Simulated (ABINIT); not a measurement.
A run of ABINIT 10.8.3 (patched build):

run.abi

```
# Pseudopotentials
pp_dirpath "./"
pseudos "Si.upf"

# Structure
acell 3*1.0 Angstrom
rprim
    -0.3815112600     1.9002978700     1.9720425700
     1.6960999500     0.0269397800     1.5635915300
     1.9685575700     1.7643044500    -0.2455178400
ntypat 1
znucl 14
natom 1
typat 1
xcart
     0.0000000000     0.0000000000     0.0000000000 Angstrom
chkprim 0
chksymtnons 0
tolsym 1.0e-6

# Plane-wave basis
ecut 16.0

# k points
kptopt 1
ngkpt 8 10 8
nshiftk 1
shiftk 0.0 0.0 0.0

# Exchange and correlation
ixc 7

# Bands and occupations
nband 6
occopt 3
tsmear 0.00183747

# SCF cycle
nstep 100
tolvrs 1.0e-10

# Output
iomode 3
prtwf 0
prtden 0
prteig 0
prtebands 0
enunit 1
```

Potentials or basis: PseudoDojo NC SR LDA v0.4.1 standard.

Command:

```bash
$ abinit run.abi > log 2>&1
```

Hardware: 1 thread of Arm Neoverse V1, with other jobs on the host.

Estimate the wall time of this run.

It took 9.1 s on 1 thread of Arm Neoverse V1 (shared host), peak memory 0.07 GiB. Counts: scf iterations 6, mpi ranks 1, k points 324, bands 6, plane waves 289.
